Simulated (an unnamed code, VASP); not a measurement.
## AgI (Iodargyrite) in VASP and in the unnamed code

```xyz
4
Lattice="4.6800 0.0000 0.0000 -2.3400 4.0530 0.0000 0.0000 0.0000 7.6675" Properties=species:S:1:pos:R:3 pbc="T T T"
I     0.0000    2.7020    3.8337
I     2.3400    1.3510    0.0000
Ag    0.0000    2.7020    0.9968
Ag    2.3400    1.3510    4.8305
```

Change from the starting cell: volume scaled by 1.06.

Alike in both runs: task single point; functional PBEsol; k mesh 7 × 7 × 4; occupations fermi-dirac, width 0.05 eV; no spin polarisation.

|  | VASP | unnamed code |
| --- | --- | --- |
| version | VASP 6.6.1 | unnamed code |
| potentials or method | VASP PAW PBE potentials, release 64 (I, Ag) | unnamed-code PAW |
| plane-wave cutoff (eV) | 520 | 420 |
| valence electrons in the cell | 36 | 72 |

|  | VASP | unnamed code | unnamed code less VASP |
| --- | --- | --- | --- |
| gap on the k mesh at the Fermi level (eV) | 1.24 | 1.24 | -0.003 |
| least direct gap on the mesh (eV) | 1.24 | 1.24 | -0.003 |
| pressure (GPa) | -2.2 | -2.2 | +0.04 |
| largest component of the traceless stress (GPa) | 0.16 | 0.16 | +0.002 |
| rms of the force components (eV/Å) | 0.035 | 0.035 | +0.0002 |

Atom by atom the forces differ by 0.000 eV/Å (rms over components). The functional is the same, so the differences come from potentials, cutoffs and numerics. The two sets of potentials don't hold the same shells in valence.

Caveats: spin-orbit coupling is left out, which moves the levels of the heavy elements; the PAW data sets were made with another functional, which shifts forces and pressure a little (VASP); odd divisions of the mesh miss points on the zone boundary, where band edges often lie, so the gap on the mesh can be too wide (unnamed code); the PAW data sets come from PBE, with cores solved anew for the run's functional, which leaves a small shift of forces and pressure (unnamed code).

Cost of the runs:

- unnamed code: 6.8 s of wall time on 2 threads of an Intel Xeon at 2.7 GHz, started by `dft run input.yaml --threads 2 --pin off --max-ram 5632MiB --backend cpu --events-out ev --progress --plain --runs-dir out`.

Each time is that of a single run on a host shared with other jobs, which can slow it. A time includes anything else that the run computed. The unnamed code was a development build.
